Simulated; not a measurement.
BaTiO3:

```xyz
5
Lattice="2.8274 1.6324 2.3184 -2.8274 1.6324 2.3184 0.0000 -3.2648 2.3184" Properties=species:S:1:pos:R:3 pbc="T T T"
Ba    0.0000    0.0000    0.0000
Ti    0.0000    0.0000    3.3698
O     1.3885   -0.8017    2.3988
O    -1.3885   -0.8017    2.3988
O     0.0000    1.6033    2.3988
```

Base run:

```yaml
Program: an electronic-structure code
Functional: r2SCAN
Potentials_or_basis: all-electron LAPW, scalar-relativistic
Cutoff: 408 eV
Density_cutoff: 1630 eV
Basis_error_allowed: 0.002 eV/atom
k_mesh: 7 × 7 × 7
Occupations: fermi-dirac, width 0.05 eV
Spin: no spin polarisation
```

Its results: band gap on the k mesh 2.85 eV, indirect (least direct gap 3.16 eV); pressure 1.8 GPa; largest force 0.133 eV/Å.

Question: After a change of settings the same cell gave: band gap on the k mesh 2.41 eV, indirect (least direct gap 2.70 eV); pressure -5.9 GPa; largest force 0.162 eV/Å. Which change was it?
A. functional from r2SCAN to PBEsol; basis error allowed from 0.002 eV/atom to 0.001 eV/atom
B. functional from r2SCAN to LDA
C. functional from r2SCAN to PBEsol

Answer: B.

r2SCAN gives the wider gap, since meta-GGAs in the generalised Kohn-Sham scheme recover part of the derivative discontinuity.

Caveats: spin-orbit coupling is left out, which moves the levels of the heavy elements.

Not every run made on this cell is shown here.

Wall times with 5 atoms in the input: PBEsol single point, 32 s; PBEsol band structure, 47 s; LDA band structure, 48 s; r2SCAN band structure, 52 s. They ran on 4 threads of Intel Xeon Platinum 8375C (Ice Lake) or Intel Xeon at 2.5 GHz (Skylake/Cascade Lake). The times give a sense of scale, and aren't a controlled comparison. The hosts were shared with other jobs. The program was a development build.
